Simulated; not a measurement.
**Zone-centre modes in Si**

All numbers below come from DFT LDA, scalar-relativistic, plane waves, PAW. Settings: plane waves to 420 eV, k-mesh 12×12×12 (Γ-centred), Gaussian smearing 0.15 eV. No spin polarisation.

Zero of the scan (relaxed at this level; this form isn't the usual structure):

```
CELL_PARAMETERS angstrom
4.65942 2.69012 1.85895
-4.65942 2.69012 1.85895
0.00000 -5.38024 1.85895
ATOMIC_POSITIONS crystal
Si 0.02304 0.72141 0.52544
Si 0.97696 0.27859 0.47456
Si 0.71556 0.71556 0.71556
Si 0.27859 0.47456 0.97696
Si 0.47456 0.97696 0.27859
Si 0.72141 0.52544 0.02304
Si 0.28444 0.28444 0.28444
Si 0.52544 0.02304 0.72141
```

Harmonic modes by finite displacements of 0.02 Å, without the LO–TO term.

**Question.** At this geometry, is the structure stable against these modes?

**Answer.** Yes: no mode is imaginary beyond 10 cm⁻¹, and only the three translations lie near zero.

**Question.** List the wavenumbers in cm⁻¹.

**Answer.** 0, 0, 0, 123, 154, 157, 157, 159, 159, 182, 337, 366, 366, 375, 387, 387, 408, 420, 421, 421, 483, 483, 486, 486.

Cost: 1 run of about 13 core-minutes, on Oxide Virtual Turin-like Processor (Zen 5) (shared hosts).